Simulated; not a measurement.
## ZnS (P6_3mc), clamped-ion strain scan

Level of theory: DFT PBE, scalar-relativistic, plane waves, PAW. Settings: plane waves to 420 eV, k-mesh 12×12×4 (Γ-centred), Gaussian smearing 0.05 eV. No spin polarisation. Energies are free energies at this smearing, counted from the undisturbed cell; pressure is positive in compression.

The undisturbed cell (relaxed at this level):

```
Zn S
1.0
     3.84549    0.00000    0.00000
    -1.92275    3.33029    0.00000
     0.00000    0.00000    6.30533
Zn S
2 2
Cartesian
  0.0000 2.2202 0.0329
  1.9227 1.1101 3.1856
  0.0000 2.2202 2.3946
  1.9227 1.1101 5.5473
```

The cell is strained by ε times the Voigt pattern (0, 0, 1, 0, 0, 0) (xx, yy, zz, yz, xz, xy; engineering shear) with fractional coordinates fixed.

```
      ε  ΔE (meV/atom) stress summed along the pattern (GPa, tension positive) pressure (GPa) gap on the mesh (eV)
-0.0200            4.2                                                    -3.48             1.5                  2.20
-0.0150            2.3                                                    -2.54             1.1                  2.17
-0.0100            1.0                                                    -1.65             0.7                  2.14
-0.0050            0.2                                                    -0.80             0.3                  2.11
 0.0000            0.0                                                     0.01             0.0                  2.08
 0.0050            0.2                                                        ?               ?                  2.05
 0.0100            1.0                                                        ?            -0.7                     ?
 0.0150            2.1                                                        ?               ?                  1.98
 0.0175            2.9                                                     2.52            -1.1                  1.97
 0.0200            3.7                                                     2.85            -1.3                  1.95
```

Problem. Give the withheld values.

Solution. stress summed along the pattern (GPa, tension positive) at ε = 0.0050: 0.77; pressure (GPa) at ε = 0.0050: -0.4; stress summed along the pattern (GPa, tension positive) at ε = 0.0100: 1.50; gap on the mesh (eV) at ε = 0.0100: 2.01; stress summed along the pattern (GPa, tension positive) at ε = 0.0150: 2.19; pressure (GPa) at ε = 0.0150: -1.0.

Cost: 10 runs of about 1.4 core-minutes in all, on Arm Neoverse V2 (shared hosts).